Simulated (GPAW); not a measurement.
Input of a GPAW 26.7.0 run:

The input run.py:

```python
from ase.dft.bandgap import bandgap
from ase.io import read, write
from ase.units import GPa
from gpaw import GPAW, PW

atoms = read('TaSe2.xyz')

calc = GPAW(mode=PW(600),
            xc='PBE',
            kpts={'size': (9, 9, 4), 'gamma': True},
            occupations={'name': 'methfessel-paxton', 'order': 0, 'width': 0.014},
            nbands=25,
            convergence={'density': 1e-05, 'energy': 1e-05},
            maxiter=150,
            txt='gpaw.txt')
atoms.calc = calc
energy = atoms.get_potential_energy()
forces = atoms.get_forces()
stress = atoms.get_stress()
calc.write('gs.gpw')
write('result.traj', atoms)
print(f'Energy: {energy:.6f} eV')
print('Forces (eV/A):')
print(forces.round(4))
print('Stress (GPa):', (stress / GPa).round(3))
print('Fermi level:', round(calc.get_fermi_level(), 4), 'eV')
print(f'Gap: {bandgap(calc)[0]:.4f} eV, direct: {bandgap(calc, direct=True)[0]:.4f} eV')
```

The input TaSe2.xyz:

```xyz
3
Lattice="3.5098476785 0.0000000000 0.0000000000 -1.7549238393 3.0396172530 0.0000000000 0.0000000000 0.0000000000 6.5995988500" Properties=species:S:1:pos:R:3 pbc="T T T"
Ta     0.0000000000      0.0000000000      0.0000000000
Se    -0.0000000002      2.0264115021      1.6275090555
Se     1.7549238394      1.0132057509      4.9720897945
```

Potentials or basis: GPAW PAW data sets (gpaw-data 1.2.1), pw.

Launch:

```bash
$ OMP_NUM_THREADS=1 python run.py
```

(1) Estimate the band gap on the k mesh.

(2) Estimate the largest force.

Answers

(1) none (metal or under the smearing width).

(2) 0.337 eV/Å.

Caveat: this functional lacks dispersion, which binds the layers, so the pressure and a relaxed spacing across them are unreliable.

Timing: the PBE single point behind this (3 atoms in its input) took 30 s of wall time on one thread of Arm Neoverse V2. The host was shared, so the time is rough.
